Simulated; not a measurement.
Level of theory: DFT PBE, scalar-relativistic, plane waves, PAW.

Cutoff 420 eV; k points 8×8×6 on the computed 4-atom cell (Γ-centred); Gaussian smearing, width 0.02 eV; no spin polarisation.

```
In Cl
1.0
     2.25080   -6.09798    0.32953
     2.38773    6.14649   -0.40339
    -0.07568   -0.26602    4.70522
In Cl
2 2
Direct
  0.39219 0.61012 0.75379
  0.60779 0.38072 0.24111
  0.82822 0.15998 0.24982
  0.17180 0.84917 0.75528
```

Q: Is this geometry at equilibrium? Which atom feels the largest force?

A: It isn't. Atom 3 (Cl) feels (0.03, -0.28, -0.08) eV/Å, 0.294 eV/Å in size.

Q: Give all forces and the stress.

A:
| atom | Fx | Fy | Fz |
| --- | --- | --- | --- |
| In1 | 0.011 | 0.218 | 0.080 |
| In2 | -0.014 | -0.058 | -0.089 |
| Cl3 | 0.033 | -0.280 | -0.083 |
| Cl4 | -0.029 | 0.120 | 0.091 |
Stress (GPa, compression positive):
```
-1.25 -0.13  0.08
-0.13  0.26  0.92
 0.08  0.92 -1.05
```

Cost: the PBE single point behind this (4 atoms in its input) needed 57 s of wall time on one thread (processor not recorded). The program was a development build.
